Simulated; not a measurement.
## What moves the pressure of BeCo?

```yaml
crystal:
  lattice:
    - [2.57175, 0.00000, 0.00000]
    - [0.00000, 2.57175, 0.00000]
    - [0.00000, 0.00000, 2.57175]
  atoms:
    - { symbol: Be, position: [0.00000, 0.00000, 0.00000] }
    - { symbol: Co, position: [0.50000, 0.50000, 0.50000] }
```

Atom numbers follow the list: Be1, Co2.

The cell is the one relaxed in the Materials Project (mp-2773), not relaxed further here; entries there can be hypothetical.

The magnetic state is the one reached from the start moments; no search over orders was made, so it needn't be the ground state.

Theory: DFT, LDA, all-electron LAPW, scalar-relativistic.

Sampling and basis: a Γ-centred 13×13×13 k mesh, Fermi–Dirac smearing of 0.03 eV, basis error target 0.5 meV/atom, spin-polarised from start moments Co2 -2 μB.

In this reference run the pressure is -8.6 GPa (positive in compression). Each change below is made alone, on the same k mesh, with fractional coordinates held unless an atom is moved; x, y and z are the Cartesian axes.

(1) Order the changes by the shift of the pressure, most negative first.
A. volume scaled by 0.97
B. functional pbesol
C. functional pbe
D. no spin polarisation
E. no relativity
F. functional r2scan

Results:

(1) D (-0.5 GPa), E (+2.5 GPa), A (+6.3 GPa), B (+7.0 GPa), F (+8.8 GPa), C (+13.6 GPa).

Run times: 7 timed runs behind this (inputs of 2 atoms) took 9.5 to 54 s of wall time each (median 28 s), on one thread of Arm Neoverse V2 (where recorded). Some hosts were shared, so the times are rough. The program was a development build.
